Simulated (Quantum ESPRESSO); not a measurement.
Runs of Quantum ESPRESSO 7.5 on CaF2 (Fluorite). Symmetry: Fm-3m, No. 225, cubic system. Conventional cell: a = 5.462 Å, b = 5.462 Å, c = 5.462 Å, α = 90.00°, β = 90.00°, γ = 90.00°. Ca (site symmetry m-3m) is surrounded by 8 F at 2.37 Å. F (site symmetry -43m) has 4 Ca at 2.37 Å as nearest neighbours. 

```csv
cell,gap on the mesh (eV),pressure (GPa)
relaxed to 2 GPa,(a),2.0
relaxed to 0.3 kbar,(b),0.0
relaxed to 20 GPa,8.17,20.0
relaxed to 30 GPa,8.52,30.0
relaxed to 5 GPa,7.49,5.0
relaxed to 10 GPa,7.74,10.0
```

Alike in all rows: task relaxation of cell and atoms; level PBEsol; potentials or basis SSSP 1.3 efficiency PBE; no spin polarisation; k mesh 8 × 8 × 8; cutoff (eV) 857; smearing fermi-dirac 0.05 eV.

Problem. Estimate the missing entries.

Solution. (a) 7.31; (b) 7.18.

Caveats: the potentials were made for another functional, which shifts forces and pressure.

A k mesh can miss the band edges.

Timing: 6 timed runs behind this (PBEsol cell relaxation; inputs of 3 atoms) took 1.9 to 2.5 min of wall time each (median 2.2 min), on one thread of Arm Neoverse V1. Launch command: `OMP_NUM_THREADS=1 pw.x -in pw.in > pw.out`. The hosts were shared, so the times are rough.
